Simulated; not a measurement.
HgS under changes of volume

One of the cells (25.047 Å³/atom); the others are scaled copies at fixed shape and fractional positions:

```
CELL_PARAMETERS angstrom
0.00000 2.92585 2.92585
2.92585 0.00000 2.92585
2.92585 2.92585 0.00000
ATOMIC_POSITIONS crystal
Hg 0.00000 0.00000 0.00000
S 0.75000 0.75000 0.75000
```

Measurements of this composition are mostly on another form, of space group No. 152.

```yaml
Program: an electronic-structure code
Functional: PBE
Potentials_or_basis: NC with PseudoDojo standard (PBE files)
Cutoff: "898 eV (not typed: the program's choice for these potentials)"
k_mesh: 8 × 8 × 8
Occupations: fermi-dirac, width 0.05 eV
Spin: no spin polarisation
```

| volume (Å³/atom) | energy over the lowest point (meV/atom) | pressure (GPa) |
| --- | --- | --- |
| 23.544 | 85.13 | 9.3 |
| 24.045 | 58.92 | 7.5 |
| 24.546 | ? | ? |
| 25.047 | 22.50 | 4.3 |
| 25.548 | 11.18 | 3.0 |
| 26.049 | 3.82 | 1.8 |
| 26.550 | 0.00 | 0.7 |

Task: What does the run at 24.546 Å³/atom give?

Result: Energy over the lowest point 38.24 meV/atom; pressure 5.8 GPa.

Worked out: A Birch-Murnaghan fit of order 3 (a polynomial in V^(-2/3)) to the other rows has its minimum at 26.91 Å³/atom, just outside them, with B0 = V·E''(V) = 50 GPa and B' = 4.9. It gives 38.24 meV/atom at 24.546 Å³/atom, against the run's 38.24, and -dE/dV = 5.8 GPa, against 5.8.

Energies are extrapolated to zero smearing.

Cost: 7 timed runs behind this (PBE single point; inputs of 2 atoms) took 1.4 to 1.6 s of wall time each (median 1.5 s), on 2 threads of Intel Xeon Platinum 8581C (Emerald Rapids). Launch command: `dft run input.yaml --threads 2 --pin off --max-ram 5120MiB --backend cpu --events-out ev --progress --plain --runs-dir out`. The hosts were shared with other jobs. The program was a development build.
